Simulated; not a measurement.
CoTe2 (Mattagamite):

```
Te Co
1.0
     5.30100    0.00000    0.00000
     0.00000    6.29800    0.00000
     0.00000    0.00000    3.88200
Te Co
4 2
Direct
  0.72000 0.14000 0.50000
  0.78000 0.64000 0.00000
  0.28000 0.86000 0.50000
  0.22000 0.36000 0.00000
  0.50000 0.50000 0.50000
  0.00000 0.00000 0.00000
```

* Program: an electronic-structure code
* Task: relaxation of cell and atoms
* Functional: BLYP
* Potentials or basis: built-in PAW
* Cutoff: 420 eV (not typed: the program's choice for these potentials)
* k mesh: 5 × 4 × 7
* Occupations: fermi-dirac, width 0.05 eV
* Spin: collinear spin, ferromagnetic start
* Starting moments: [0.0, 0.0, 0.0, 0.0, 2.0, 2.0] μB

At the start: volume 21.60 Å³/atom.

Question: How do energy, volume and symmetry change on relaxing?

Answer: It ends after 10 steps and the volume is 24.09 Å³/atom (+11.5 %); space group Pnnm (No. 58, to 0.05 Å); moment 1.71 μB per cell.

Step by step:
```csv
step,energy change (eV),largest force (eV/Å),volume (Å³)
1,0.0000,0.2922,129.60
2,-0.3069,0.2966,146.08
3,-0.3555,0.1651,143.89
4,-0.3682,0.0634,144.25
5,-0.3693,0.0228,144.16
6,-0.3699,0.0053,144.18
7,-0.3699,0.0003,144.23
8,-0.3791,0.0004,144.23
9,-0.3790,0.0014,144.54
10,-0.3791,0.0014,144.54
```

Final structure:
```
CELL_PARAMETERS angstrom
5.48702 0.00000 0.00000
0.00000 6.53916 0.00000
0.00000 0.00000 4.02842
ATOMIC_POSITIONS crystal
Te 0.72503 0.13501 0.50000
Te 0.77497 0.63501 0.00000
Te 0.27497 0.86499 0.50000
Te 0.22503 0.36499 0.00000
Co 0.50000 0.50000 0.50000
Co 0.00000 0.00000 0.00000
```

Caveat: the plane-wave basis is chosen anew once the cell has moved, so the energies of steps on either side of that aren't comparable; the volume moved by +12 % from the deposited cell, more than functionals usually miss; the PAW data sets come from PBE, with cores solved anew for the run's functional, which leaves a small shift of forces and pressure.

The BLYP cell relaxation behind this (6 atoms in its input) took 2.9 min on 2 threads of Intel Xeon Platinum 8488C (Sapphire Rapids), with a peak memory of 0.84 GiB. Launch command: `dft run input.yaml --threads 2 --pin off --max-ram 5632MiB --backend cpu --events-out ev --progress --plain --runs-dir out`. The host was shared, so the time is rough. The program was a development build.
